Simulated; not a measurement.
## BePd: the effect of target pressure

BePd:

```
CELL_PARAMETERS angstrom
2.81300 0.00000 0.00000
0.00000 2.81300 0.00000
0.00000 0.00000 2.81300
ATOMIC_POSITIONS crystal
Pd 0.50000 0.50000 0.50000
Be 0.00000 0.00000 0.00000
```

Alike in all runs:

```yaml
Program: an electronic-structure code
Task: relaxation of cell and atoms
Functional: PBE
Potentials_or_basis: built-in PAW
Cutoff: "420 eV (not typed: the program's choice for these potentials)"
k_mesh: 9 × 9 × 9
Occupations: fermi-dirac, width 0.05 eV
Spin: no spin polarisation
```

Each run relaxes the cell or the atoms first.

```csv
target pressure,relaxed volume (Å³/atom)
0 GPa,11.31
2 GPa,11.19
5 GPa,11.01
10 GPa,?
20 GPa,10.31
30 GPa,9.95
```

What does the run with target pressure 10 GPa give?

Relaxed volume 10.75 Å³/atom.

Worked out: In Murnaghan's law V^(-B') rises as a straight line in P. The other rows fit best with B' = 4.4, V0 = 11.31 Å³/atom and B0 = 174 GPa, which gives 10.75 Å³/atom at 10 GPa, against the run's 10.75.

Caveats: the plane-wave basis is chosen anew once the cell has moved, so the energies of steps on either side of that aren't comparable.

Time and hardware: 6 timed runs behind this (PBE cell relaxation; inputs of 2 atoms) took 1.4 to 2.3 s of wall time each (median 1.6 s), on 2 threads of Intel Xeon 6975P-C (Granite Rapids). The hosts were shared with other jobs. The program was a development build.
